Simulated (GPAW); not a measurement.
Fe:

```xyz
1
Lattice="-1.4430 1.4430 1.4430 1.4430 -1.4430 1.4430 1.4430 1.4430 -1.4430" Properties=species:S:1:pos:R:3 pbc="T T T"
Fe    0.0000    0.0000    0.0000
```

| Property | Result |
| --- | --- |
| Program | GPAW 26.7.0 |
| Task | relaxation of cell and atoms |
| Functional | revPBE |
| Potentials or basis | the program's PAW data sets (release 1.2.1) made for this functional |
| Cutoff | 600 eV |
| Basis | pw |
| k mesh | 13 × 13 × 13 |
| Occupations | fermi-dirac, width 0.05 eV |
| Spin | collinear spin, ferromagnetic start |
| Starting moments | [3.0] μB |

At the start: pressure -3.1 GPa; volume 12.02 Å³/atom.

**Question.** How do energy, volume and symmetry change on relaxing?

**Answer.** Over 4 steps the energy falls by 2.7 meV/atom and the volume is 11.73 Å³/atom (-2.4 %); space group Im-3m (No. 229, to 0.05 Å); moment 2.20 μB per cell.

The path:
| step | energy change (eV) | largest force (eV/Å) | pressure (GPa) | volume (Å³) |
| --- | --- | --- | --- | --- |
| 1 | 0.0000 | 0.0000 | -3.12 | 12.02 |
| 2 | -0.0017 | 0.0000 | -1.91 | 11.90 |
| 3 | -0.0027 | 0.0000 | 0.19 | 11.72 |
| 4 | -0.0027 | 0.0000 | -0.02 | 11.73 |

Final structure:
```cif
data_structure
_symmetry_space_group_name_H-M 'P 1'
_symmetry_Int_Tables_number 1
_cell_length_a 2.4794
_cell_length_b 2.4794
_cell_length_c 2.4794
_cell_angle_alpha 109.471
_cell_angle_beta 109.471
_cell_angle_gamma 109.471
_cell_volume 11.73
loop_
_atom_site_label
_atom_site_type_symbol
_atom_site_fract_x
_atom_site_fract_y
_atom_site_fract_z
_atom_site_occupancy
Fe1 Fe 0.00000 0.00000 0.00000 1
```

Caveat: each step starts from the last one's moments, so a moment once lost doesn't come back; the real-space grid changes only in steps as the cell moves.

Run time: the revPBE cell relaxation behind this took 55 s of wall time on one thread of Intel Xeon Platinum 8488C (Sapphire Rapids). The host was shared with other jobs, which can slow a run.
